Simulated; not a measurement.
Take a crystal in which As has been replaced by Bi on all its sites, with the cell rescaled by a rough guess (in some cases also distorted within its space group) and nothing relaxed:

```cif
data_structure
_symmetry_space_group_name_H-M 'P 1'
_symmetry_Int_Tables_number 1
_cell_length_a 4.7706
_cell_length_b 4.7706
_cell_length_c 4.7706
_cell_angle_alpha 60.000
_cell_angle_beta 60.000
_cell_angle_gamma 60.000
_cell_volume 76.77
loop_
_atom_site_label
_atom_site_type_symbol
_atom_site_fract_x
_atom_site_fract_y
_atom_site_fract_z
_atom_site_occupancy
In1 In 0.00000 0.00000 0.00000 1
Bi1 Bi 0.75000 0.75000 0.75000 1
```

All numbers below come from DFT PBEsol, scalar-relativistic, plane waves, PAW.

Settings: cutoff 420 eV, Γ-centred mesh 12×12×12 on the computed 2-atom cell, Gaussian smearing of 0.10 eV; no spin polarisation.

Task: What pressure does the cell carry?

Result: The pressure is -0.4 GPa (positive in compression), so the cell would contract.

Task: Is it a metal on this mesh?

Result: Yes, a band crosses the Fermi level.

Task: What is its energy against the elements in their standard states?

Result: +0.050 eV/atom at this unrelaxed geometry, with the elements in the same functional.

Spin-orbit coupling is left out, which matters for the bands of heavy elements.

Timing: 3 timed runs behind this took 2.4 to 41 s of wall time each, on 1 to 4 threads (processor not recorded). Of these: PBEsol single point, 9.7 s on one thread. The program was a development build.
